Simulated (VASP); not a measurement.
Set up this calculation in VASP 6.6.1, as the native input.

- Task: relaxation of cell and atoms
- Functional: AM05
- Potentials or basis: VASP PAW PBE potentials, release 64 (La, S)
- Cutoff: 600 eV
- k mesh: 12 × 12 × 12
- Occupations: methfessel-paxton, width 0.1 eV
- Spin: no spin polarisation
- Further INCAR settings: ALGO = Normal; EDIFF = 1e-06; IBRION = 2; EDIFFG = -0.01; NSW = 90; ISIF = 3

The structure of LaS lies in POSCAR:

```
LaS
1.0
    0.0000000000      2.9270000000      2.9270000000
    2.9270000000      0.0000000000      2.9270000000
    2.9270000000      2.9270000000      0.0000000000
La S
1 1
Direct
    0.0000000000      0.0000000000      0.0000000000
    0.5000000000      0.5000000000      0.5000000000
```

The input as run:

INCAR

```
  PREC = Accurate
  ENCUT = 600
  EDIFF = 1E-6
  ISMEAR = 1
  SIGMA = 0.1
  LREAL = F
  LASPH = T
  NELM = 80
  ALGO = Normal
  ISIF = 3
  LWAVE = F
  LCHARG = F
  GGA = AM
  IBRION = 2
  NSW = 90
  EDIFFG = -0.01
```

KPOINTS

```
regular mesh
0
Gamma
  12 12 12
```

Potentials or basis: VASP PAW PBE potentials, release 64 (La, S).

Command:

```bash
$ cat potpaw_PBE.64/La/POTCAR potpaw_PBE.64/S/POTCAR > POTCAR
$ mpirun -np 1 vasp_std > vasp.out
```

It gave:

```yaml
Relaxed_volume: 24.49 Å³/atom
Relaxed_cell: a = 4.107 Å, b = 4.107 Å, c = 4.107 Å, α = 60.00°, β = 60.00°, γ = 60.00°
Space_group_after_relaxing_to_0.05_Å: Fm-3m (No. 225)
Energy_gained_by_relaxing: 3.6 meV/atom
Ionic_steps: 3
Pressure_after_relaxing: 0.0 GPa
Band_gap_on_the_k_mesh: none (metal or under the smearing width)
```

Caveat: the PAW data sets were made with another functional, which shifts forces and pressure a little.

It took 86 s on 1 thread of Intel(R) Xeon(R) 6975P-C (Granite Rapids) (shared host), peak memory 0.26 GiB.
